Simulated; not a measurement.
Here is a calculation.

input.yaml

```yaml
crystal:
  lattice:
    - [3.593, 0.0, 0.0]
    - [0.0, 3.593, 0.0]
    - [0.0, 0.0, 3.593]
  atoms:
    - { symbol: Ni, position: [0.5, 0.5, 0.0], spin: 1.0 }
    - { symbol: Ni, position: [0.5, 0.0, 0.5], spin: 1.0 }
    - { symbol: Ni, position: [0.0, 0.5, 0.5], spin: 1.0 }
    - { symbol: Mn, position: [0.0, 0.0, 0.0], spin: 4.0 }
kpoints:
  mp_grid: { grid: [7, 7, 7] }
  band_path:
    path:
      - [0.0, 0.0, 0.0]
      - [0.0, 0.5, 0.0]
      - [0.5, 0.5, 0.0]
      - [0.0, 0.0, 0.0]
      - [0.5, 0.5, 0.5]
      - [0.0, 0.5, 0.0]
    npoints: 8
scf:
  occupations: { method: fermi_dirac, width: 0.05 }
hamiltonian:
  xc: lda
  pseudopotentials: { kind: all_electron, lapw: { basis_error: 0.002 } }
magnetization:
  spin_polarized: true
output:
  forces: true
  stress: true
  eigenvalues: true
```

Potentials or basis: all-electron LAPW, scalar-relativistic.

The run is started by

```sh
$ dft run input.yaml --threads 4 --pin off --max-ram 12288MiB --backend cpu --events-out ev --progress --plain --runs-dir out
```

What does it give for the pressure?

-20.7 GPa.

Estimate the band gap along the path.

none (metal or under the smearing width).

What does it give for the net moment?

4.59 μB per cell.

What does it give for the absolute moment?

4.89 μB per cell.

Levels at the corners of the path, in eV from the Fermi level:
Spin up:
| point | band 33 | band 34 | band 35 | band 36 | band 37 | band 38 | band 39 | band 40 | band 41 | band 42 |
| --- | --- | --- | --- | --- | --- | --- | --- | --- | --- | --- |
| Γ | -0.13 | -0.13 | 0.19 | 0.19 | 0.19 | 2.42 | 2.42 | 2.42 | 8.96 | 8.96 |
| X | -1.17 | -0.91 | -0.70 | -0.57 | -0.32 | 0.19 | 7.61 | 7.61 | 7.67 | 7.67 |
| M | -1.17 | -1.11 | -0.92 | -0.92 | 0.97 | 0.97 | 1.51 | 1.60 | 10.93 | 11.29 |
| Γ | -0.13 | -0.13 | 0.19 | 0.19 | 0.19 | 2.42 | 2.42 | 2.42 | 8.96 | 8.96 |
| R | -0.18 | -0.18 | -0.16 | -0.13 | -0.13 | -0.11 | -0.11 | -0.11 | 5.62 | 5.62 |
| X | -1.17 | -0.91 | -0.70 | -0.57 | -0.32 | 0.19 | 7.61 | 7.61 | 7.67 | 7.67 |
Spin down:
| point | band 28 | band 29 | band 30 | band 31 | band 32 | band 33 | band 34 | band 35 | band 36 | band 37 |
| --- | --- | --- | --- | --- | --- | --- | --- | --- | --- | --- |
| Γ | -0.36 | 0.13 | 0.36 | 0.36 | 0.36 | 1.78 | 1.78 | 2.30 | 2.30 | 2.30 |
| X | -0.97 | -0.81 | -0.81 | -0.67 | -0.23 | 0.37 | 0.77 | 0.77 | 1.36 | 1.61 |
| M | -1.15 | -1.00 | -0.99 | -0.99 | -0.69 | -0.53 | 1.12 | 1.12 | 1.52 | 1.52 |
| Γ | -0.36 | 0.13 | 0.36 | 0.36 | 0.36 | 1.78 | 1.78 | 2.30 | 2.30 | 2.30 |
| R | -1.11 | -0.19 | 0.09 | 0.09 | 0.09 | 0.17 | 0.17 | 0.17 | 1.49 | 1.49 |
| X | -0.97 | -0.81 | -0.81 | -0.67 | -0.23 | 0.37 | 0.77 | 0.77 | 1.36 | 1.61 |

Cost: the LDA band structure behind this (4 atoms in its input) needed 13 s (wall time) on 4 threads of Arm Neoverse V2, with a peak memory of 0.57 GiB. The host was shared, so the time is rough. The program was a development build.
